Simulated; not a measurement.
Write the native input for the program that does the following.

```yaml
Task: single point
Functional: PBEsol
Potentials_or_basis: built-in PAW
Cutoff: "420 eV (not typed: the program's choice for these potentials)"
k_mesh: 7 × 7 × 7
Occupations: fermi-dirac, width 0.05 eV
Spin: collinear spin, ferromagnetic start
Starting_moments: "[0.0, 4.5, 4.5, 4.5, 0.0] μB"
```

The system is Cr3GaN.

```xyz
5
Lattice="3.8292 0.0000 0.0000 0.0000 3.8292 0.0000 0.0000 0.0000 3.8292" Properties=species:S:1:pos:R:3 pbc="T T T"
Ga    0.0000    0.0000    0.0000
Cr    1.9146    1.9146    0.0000
Cr    0.0000    1.9146    1.9146
Cr    1.9146    0.0000    1.9146
N     1.9146    1.9146    1.9146
```

The cell comes from a database or a generator and needn't be the stable form of this composition.

The input as run:

input.yaml

```yaml
crystal:
  lattice:
    - [3.829202, 0.0, 0.0]
    - [0.0, 3.829202, 0.0]
    - [0.0, 0.0, 3.829202]
  atoms:
    - { symbol: Ga, position: [0.0, 0.0, 0.0] }
    - { symbol: Cr, position: [0.5, 0.5, 0.0], spin: 4.5 }
    - { symbol: Cr, position: [0.0, 0.5, 0.5], spin: 4.5 }
    - { symbol: Cr, position: [0.5, 0.0, 0.5], spin: 4.5 }
    - { symbol: "N", position: [0.5, 0.5, 0.5] }
hamiltonian:
  xc: pbesol
  pseudopotentials: { kind: paw }
magnetization:
  spin_polarized: true
kpoints:
  mp_grid: { grid: [7, 7, 7] }
scf:
  occupations: { method: fermi_dirac, width: 0.05 }
output:
  forces: true
  stress: true
  eigenvalues: true
  write_density: true
  write_potential: true
  elf: true
  volumetric_format: npy
```

Potentials or basis: built-in PAW.

The run is started by

```console
$ dft run input.yaml --threads 2 --pin off --max-ram 5632MiB --backend cpu --events-out ev --progress --plain --runs-dir out
```

Results of the run:

```yaml
Pressure: -8.1 GPa
Band_gap_on_the_k_mesh: none (metal or under the smearing width)
Net_moment: 0.42 μB per cell
Absolute_moment: 2.39 μB per cell
Site_moments: Ga -0.00; Cr +0.54, -0.74; N -0.01 μB
```

Caveat: the PAW data sets come from PBE, with cores solved anew for the run's functional, which leaves a small shift of forces and pressure; the starting moments weren't kept.

Wall time 19 s on 2 threads of AMD EPYC 9R45 96-Core Processor (Zen 5) (shared host), peak memory 0.91 GiB.
